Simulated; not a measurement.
# HgTe: a two-dimensional strain map

This session takes HgTe and sets out to strain the cell in the xy plane and along z independently.

Computed with an electronic-structure code (DFT r2SCAN, scalar-relativistic, plane waves, PAW, unless a step's input says otherwise).

### 1 Starting point

The structure is cubic, space group F-43m (No. 216). The conventional cell has a = 6.447 Å, b = 6.447 Å, c = 6.447 Å, α = 90.00°, β = 90.00°, γ = 90.00°. Around Hg (site symmetry -43m) lie 4 Te at 2.79 Å. Around Te (site symmetry -43m) lie 4 Hg at 2.79 Å.

As a file:

```xyz
2
Lattice="0.0000 3.2235 3.2235 3.2235 0.0000 3.2235 3.2235 3.2235 0.0000" Properties=species:S:1:pos:R:3 pbc="T T T"
Hg    0.0000    0.0000    0.0000
Te    4.8353    4.8353    4.8353
```

The cell is taken as given, not relaxed at this level.

### 2 The reference cell

The reference gives a free energy of -20823.0130 eV, pressure 2.69 GPa, largest force 0.000 eV/Å and gap on the mesh none (metal). It was computed beforehand with the settings of the runs below.

### 3 The scan: a two-dimensional strain map

The cell is strained by p along both x and y and by q along z, with fractional coordinates fixed.

### 4 p = -0.030, q = -0.030

Contents of input.yaml:

```yaml
crystal:
  lattice:
    - [0.0, 3.126795, 3.126795]
    - [3.126795, 0.0, 3.126795]
    - [3.126795, 3.126795, 0.0]
  atoms:
    - { symbol: Hg, position: [0.0, 0.0, 0.0] }
    - { symbol: Te, position: [0.75, 0.75, 0.75] }
basis:
  ecutwfc: 500
kpoints:
  mp_grid: { grid: [14, 14, 14] }
hamiltonian:
  xc: r2scan
scf:
  occupations: { method: gaussian, width: 0.15 }
output:
  forces: true
  stress: true
  eigenvalues: true
  write_density: true
  write_potential: true
  elf: true
  volumetric_format: npy
```

Run with:

```bash
$ dft run input.yaml --threads 1 --pin off --max-ram 2560MiB --backend cpu --events-out ev --progress --plain --runs-dir out
```

Further runs follow: point p = -0.030, q = 0.000; p = -0.030, q = 0.030; point p = 0.000, q = -0.030; point p = 0.000, q = 0.030; p = 0.030, q = -0.030; p = 0.030, q = 0.000; p = 0.030, q = 0.030; At p = -0.030, q = -0.015; At p = -0.030, q = 0.015.

Before running it: what results should come out? Wanted: highest point; lowest point away from the origin.

As calculated:

| quantity | value |
| --- | --- |
| highest point | 99.8 meV/atom at (p, q) = (-0.030, -0.030) |
| lowest point away from the origin | -14.9 meV/atom at (0.030, 0.000) |

What this shows: Of the points run, the lowest is (0.030, 0.000), 14.9 meV/atom below the undisturbed cell, which was taken as given and not relaxed at this level. At |p| = |q| = 0.030, points where p and q have the same sign cost 44.0 meV/atom on average, those of opposite sign 8.9: stretching in the plane is cheaper with a contraction along z. The runs treat Hg, Te without spin-orbit coupling.

**Sources of the measured values.**

All values refer to zinc-blende HgTe, a semimetal with inverted band order.

Terahertz cyclotron resonance, measured in transmission at 40 K on epitaxial films between $\mathrm{Cd_{0.6}Hg_{0.4}Te}$ layers, gives masses of surface states, not of bulk band edges. For the bottom surface they are $0.043\,m_0$ in a partially relaxed 200 nm (013) film, $0.038\,m_0$ in a fully strained 80 nm (013) film and $0.030\,m_0$ in a fully strained 80 nm (001) film [1]. The top surface of the 200 nm film gives $0.031\,m_0$ [1]. Because the mass of a linearly dispersing state grows with the Fermi energy, differing carrier densities may explain part of this spread.

Magnetotransport and capacitance at 0.2 K on a 200 nm (013) film, strained to about 60% of full matching with CdTe, lead to an indirect bulk gap of about 3 meV, a rough estimate scaled from the gap of fully strained films [5]. This gap is a product of strain; unstrained cubic HgTe has none, since the $\Gamma_8$ states are degenerate at the zone centre.

Angle-resolved photoemission on a strained (001) film on CdTe places the conduction-band bottom about 50 meV below the Fermi level at room temperature, whereas at 40 K the band is not seen below that level [4]. The energy is therefore a band position relative to a temperature-dependent Fermi level, not a gap. The Hg $5d_{5/2}$ level has a total width of about 1 eV, which the source, supported by theory, takes as evidence of marked $p$–$d$ hybridization [4].

For the band edges at $\Gamma$, experimental values quoted from earlier work are $E(\Gamma_6)-E(\Gamma_8)=-0.29$ and $-0.30$ eV, and a spin-orbit splitting $E(\Gamma_8)-E(\Gamma_7)=0.91$ eV [2], [3]. This splitting is smaller than the value of roughly 1.1 eV that is common in band models. Warming raises $\Gamma_6$ relative to $\Gamma_8$, so the inversion weakens with temperature and a static calculation is best compared with low-temperature data.

Raman spectroscopy, also quoted from earlier work, puts the zone-centre transverse optical mode at $116\ \mathrm{cm^{-1}}$ [2], [3]. The quoted experimental elastic constants are $C_{11}=59.7$, $C_{12}=41.5$ and $C_{44}=22.6$ GPa [2], [3]; the first two lie above the commonly tabulated room-temperature values of roughly 54 and 37 GPa.

Thermopower measurements at 290 K on an n-type sintered polycrystal with $3.5\times10^{17}$ carriers per $\mathrm{cm^3}$ give $-136\ \mathrm{\mu V/K}$, against $-91\ \mathrm{\mu V/K}$ quoted for a p-type sample [2], [3]. Before annealing, the sintered disk had a density of $7.98\pm0.17\ \mathrm{g/cm^3}$, slightly below the fully dense value [2], [3]; it is not a precise test of the cell volume.

Sources

[1] "Cyclotron resonance induced photogalvanic effect in surface states of 200 nm thick strained HgTe films" (2019, arXiv:1902.02972)
[2] "Semi-metals as potential thermoelectric materials: case of HgTe" (2018, arXiv:1801.04324)
[3] "Semi-metals as potential thermoelectric materials" (2018, doi:10.1038/s41598-018-28043-3)
[4] "Topological band inversion in HgTe(001): surface and bulk signatures from photoemission" (2022, arXiv:2212.05425)
[5] "Topological surface states in thick partially relaxed HgTe film" (2018, arXiv:1811.03385)

Timing: 11 of the runs behind this (r2SCAN single point; inputs of 2 atoms) took 29 to 67 s of wall time each (median 51 s), on one thread of Intel Xeon Platinum 8375C (Ice Lake). The hosts were shared with other jobs. The program was a development build.
